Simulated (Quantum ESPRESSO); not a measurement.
**CuO (Tenorite) in Quantum ESPRESSO: the effect of strain**

Crystal: CuO (Tenorite).

```
CELL_PARAMETERS angstrom
2.34185 -1.71130 0.00000
2.34185 1.71130 0.00000
-0.85003 0.00000 4.85555
ATOMIC_POSITIONS crystal
Cu 0.50000 0.00000 0.50000
Cu 0.00000 0.50000 0.00000
O 0.41840 0.58160 0.75000
O 0.58160 0.41840 0.25000
```

Alike in all runs:

| Item | Value |
| --- | --- |
| Program | Quantum ESPRESSO 7.5 |
| Task | relaxation of the atoms |
| Functional | PBEsol |
| Potentials or basis | GBRV 1.5 PBEsol |
| Cutoff | 762 eV |
| Density cutoff | 6095 eV |
| k mesh | 4 × 4 × 2 |
| Occupations | fermi-dirac, width 0.05 eV |
| Spin | no spin polarisation |
| Kind of strain | uniaxial_z |
| Mixing beta | 0.5 |
| Most SCF iterations | 120 |
| SCF threshold | 8e-10 Ry |
| Most ionic steps | 40 |
| Forc conv thr | 0.0004 Ry/bohr |
| Etot conv thr | 1e-05 Ry |

Each run relaxes the cell or the atoms first.

Problem. One run gave: pressure 3.7 GPa. Which strain did it use?
A. -0.02
B. 0.04
C. -0.04
D. 0.01
E. 0.02

Solution. A.

```csv
strain,pressure (GPa)
-0.04,8.0
-0.02,3.7
-0.01,1.7
0,-0.2
0.01,-1.9
0.02,-3.7
0.04,-6.8
```

Caveats: all runs use coarse meshes; the run has no spin polarisation.

Timing: 7 timed runs behind this (PBEsol relaxation; inputs of 4 atoms) took 57 to 72 s of wall time each (median 59 s), on 2 MPI ranks of Arm Neoverse V2. Launch command: `OMP_NUM_THREADS=1 mpirun -n 2 pw.x -nk 2 -in pw.in > pw.out`. The hosts were shared, so the times are rough.
